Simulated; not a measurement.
Runs of the program on TiSe. It takes space group P4/nmm (No. 129, tetragonal). Conventional cell: a = 4.178 Å, b = 4.178 Å, c = 5.984 Å, α = 90.00°, β = 90.00°, γ = 90.00°. Se (site symmetry 4mm) has 4 Ti at 2.53 Å as nearest neighbours. Ti (site symmetry -4m2) is surrounded by 4 Se at 2.53 Å. The cell comes from a database or a generator and needn't be the stable form of this composition.

| level | gap on the mesh (eV) | pressure (GPa) | relaxed volume (Å³/atom) |
| --- | --- | --- | --- |
| PBEsol+D3(BJ) | none | 0.0 | (a) |
| PBEsol | none | 0.0 | 22.65 |
| PBEsol+D4 | none | 0.0 | 21.25 |
| PBEsol+D3(BJ)-ATM | none | 0.0 | 19.97 |

Alike in all rows: task relaxation of cell and atoms; potentials or basis built-in PAW; no spin polarisation; cell relaxed; k mesh 7 × 7 × 5; cutoff (eV) 420; smearing fermi-dirac 0.05 eV.

Estimate the missing entries.

(a) 19.72.

Caveats: the plane-wave basis is chosen anew once the cell has moved, so the energies of steps on either side of that aren't comparable; the PAW data sets come from PBE, with cores solved anew for the run's functional, which leaves a small shift of forces and pressure; the volume moved by over 15 % (some runs); this functional lacks dispersion, which binds the layers, so the pressure and a relaxed spacing across them are unreliable (some runs).

A k mesh can miss the band edges, and the runs leave out spin-orbit coupling on Se.

A gap of «none» marks a metal or a gap under the smearing width.

Time and hardware: 4 timed runs behind this (inputs of 4 atoms) needed 38 to 47 s of wall time each, on 2 threads of AMD EPYC 7R43 (Zen 3). Of these: PBEsol+D4 cell relaxation, 38 s; PBEsol cell relaxation, 45 s; PBEsol+D3(BJ) cell relaxation, 47 s. This isn't a like-for-like benchmark. The hosts were shared with other jobs. The program was a development build.
